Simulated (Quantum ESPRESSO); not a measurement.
A run of Quantum ESPRESSO 7.5 is set up as follows.

pw.in

```
&CONTROL
  calculation = 'scf'
  prefix = 'pwscf'
  outdir = './tmp'
  pseudo_dir = './pseudo'
  tprnfor = .true.
  tstress = .true.
  disk_io = 'low'
/
&SYSTEM
  ibrav = 0
  celldm(1) = 8
  nat = 3
  ntyp = 2
  ecutwfc = 45
  ecutrho = 360
  nbnd = 18
  occupations = 'smearing'
  smearing = 'fd'
  degauss = 0.00367493
/
&ELECTRONS
  conv_thr = 6d-10
  electron_maxstep = 120
  mixing_beta = 0.5
/
ATOMIC_SPECIES
Ba   137.3270 ba_pbesol_v1.uspp.F.UPF
O     15.9990 o_pbesol_v1.2.uspp.F.UPF
CELL_PARAMETERS alat
 -0.4489989272111   0.4489989272111   0.8006060942743
  0.4489989272111  -0.4489989272111   0.8006060942743
  0.4489989272111   0.4489989272111  -0.8006060942743
ATOMIC_POSITIONS crystal
Ba     0.0000000000    0.0000000000    0.0000000000
O      0.6093000000    0.6093000000    0.0000000000
O      0.3907000000    0.3907000000    0.0000000000
K_POINTS automatic
10 10 10 1 1 1
```

File gamma.in:

```
&CONTROL
  calculation = 'bands'
  prefix = 'pwscf'
  outdir = './tmp'
  pseudo_dir = './pseudo'
  disk_io = 'low'
  verbosity = 'high'
/
&SYSTEM
  ibrav = 0
  celldm(1) = 8
  nat = 3
  ntyp = 2
  ecutwfc = 45
  ecutrho = 360
  nbnd = 18
  occupations = 'smearing'
  smearing = 'fd'
  degauss = 0.00367493
/
&ELECTRONS
  conv_thr = 1d-08
  electron_maxstep = 120
  mixing_beta = 0.5
  diago_full_acc = .true.
  startingwfc = 'random'
/
ATOMIC_SPECIES
Ba   137.3270 ba_pbesol_v1.uspp.F.UPF
O     15.9990 o_pbesol_v1.2.uspp.F.UPF
CELL_PARAMETERS alat
 -0.4489989272111   0.4489989272111   0.8006060942743
  0.4489989272111  -0.4489989272111   0.8006060942743
  0.4489989272111   0.4489989272111  -0.8006060942743
ATOMIC_POSITIONS crystal
Ba     0.0000000000    0.0000000000    0.0000000000
O      0.6093000000    0.6093000000    0.0000000000
O      0.3907000000    0.3907000000    0.0000000000
K_POINTS crystal
1
0.0 0.0 0.0 1
```

scf2.in

```
&CONTROL
  calculation = 'scf'
  prefix = 'pwscf'
  outdir = './tmp'
  pseudo_dir = './pseudo'
  tprnfor = .true.
  tstress = .true.
  disk_io = 'low'
/
&SYSTEM
  ibrav = 0
  celldm(1) = 8
  nat = 3
  ntyp = 2
  ecutwfc = 45
  ecutrho = 360
  nbnd = 18
  occupations = 'fixed'
/
&ELECTRONS
  conv_thr = 1d-13
  electron_maxstep = 120
  mixing_beta = 0.5
  startingpot = 'file'
/
ATOMIC_SPECIES
Ba   137.3270 ba_pbesol_v1.uspp.F.UPF
O     15.9990 o_pbesol_v1.2.uspp.F.UPF
CELL_PARAMETERS alat
 -0.4489989272111   0.4489989272111   0.8006060942743
  0.4489989272111  -0.4489989272111   0.8006060942743
  0.4489989272111   0.4489989272111  -0.8006060942743
ATOMIC_POSITIONS crystal
Ba     0.0000000000    0.0000000000    0.0000000000
O      0.6093000000    0.6093000000    0.0000000000
O      0.3907000000    0.3907000000    0.0000000000
K_POINTS automatic
10 10 10 1 1 1
```

ph.in

```
dielectric of BaO2
&INPUTPH
  prefix = 'pwscf'
  outdir = './tmp'
  tr2_ph = 1d-18
  fildyn = 'dyn'
  niter_ph = 90
  alpha_mix(1) = 0.7
  epsil = .true.
  trans = .false.
  zeu = .true.
/
0.0000000000 0.0000000000 0.0000000000
```

Potentials or basis: GBRV 1.5 PBEsol.

Command:

```console
$ OMP_NUM_THREADS=1 pw.x -in pw.in > pw.out
$ OMP_NUM_THREADS=1 pw.x -in gamma.in > gamma.out
$ OMP_NUM_THREADS=1 pw.x -in scf2.in > scf2.out
$ OMP_NUM_THREADS=1 ph.x -in ph.in > ph.out
```

Q: What does it give for the electronic dielectric tensor (diagonal)?

A: 3.57, 3.57, 3.86.

Q: What does it give for the Born charges (mean of the diagonal)?

A: Ba +2.92; O -1.46 e.

Q: What does it give for the pressure?

A: -0.3 GPa.

Q: Estimate the largest force.

A: 0.087 eV/Å.

Born effective charge tensors (e):
atom 1, Ba
```
2.94 0.00 0.00
0.00 2.94 0.00
0.00 0.00 2.87
```
atom 2, O
```
-1.47  0.00  0.00
 0.00 -1.47  0.00
 0.00  0.00 -1.44
```
atom 3, O
```
-1.47  0.00  0.00
 0.00 -1.47  0.00
 0.00  0.00 -1.44
```

The run has no spin-orbit coupling, so splittings on Ba are missing.

The Quantum ESPRESSO run behind this (3 atoms in its input) took 22 min of wall time on one thread of Intel Xeon at 2.5 GHz (Skylake/Cascade Lake). The host was shared with other jobs.
